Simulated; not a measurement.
Runs of the program on BiClO. Symmetry: P4/nmm, No. 129, tetragonal system. Conventional cell: a = 3.886 Å, b = 3.886 Å, c = 7.349 Å, α = 90.00°, β = 90.00°, γ = 90.00°. Bi (site symmetry 4mm) has 4 O at 2.31 Å as nearest neighbours. Cl (site symmetry 4mm) has 5 Bi at 3.06 to 3.50 Å and 4 O at 3.24 Å and 4 Cl at 3.50 Å as nearest neighbours. Around O (site symmetry -4m2) lie 4 Bi at 2.31 Å.

```csv
task,level,cell,k mesh,cutoff (eV),smearing,gap on the mesh (eV),pressure (GPa),relaxed volume (Å³/atom)
relaxation of cell and atoms,PBEsol,relaxed,7 × 7 × 4,420,fermi-dirac 0.05 eV,2.52,0.0,(a)
Born charges and dielectric tensor,PBE,as given,6 × 6 × 4,420,fixed,2.68,-,-
phonons,PBE,as given,6 × 6 × 4,420,fixed,2.68,-,-
relaxation of cell and atoms,r2SCAN,relaxed,7 × 7 × 4,500,fermi-dirac 0.05 eV,2.99,0.0,19.15
```

Alike in all rows: potentials or basis built-in PAW; no spin polarisation.

Estimate the missing entries.

(a) 18.46.

Caveats: spin-orbit coupling is left out, which as a rule narrows the gap of such compounds by several tenths of an eV; odd divisions of the mesh miss points on the zone boundary, where band edges often lie, so the gap on the mesh can be too wide (some runs); the plane-wave basis is chosen anew once the cell has moved, so the energies of steps on either side of that aren't comparable (some runs); the PAW data sets come from PBE, with cores solved anew for the run's functional, which leaves a small shift of forces and pressure (some runs).

A k mesh can miss the band edges, and the runs leave out spin-orbit coupling on Bi.

Time and hardware: 4 timed runs behind this needed 70 s to 5.4 min of wall time each, on 2 threads of Intel Xeon at 2.5 GHz (Skylake/Cascade Lake). For example: PBEsol cell relaxation (6 atoms), 70 s; r2SCAN cell relaxation (6 atoms), 2.8 min; PBE phonon run, 5.4 min. Each time covers all that its run computed. The hosts were shared, so the times are rough. The program was a development build.
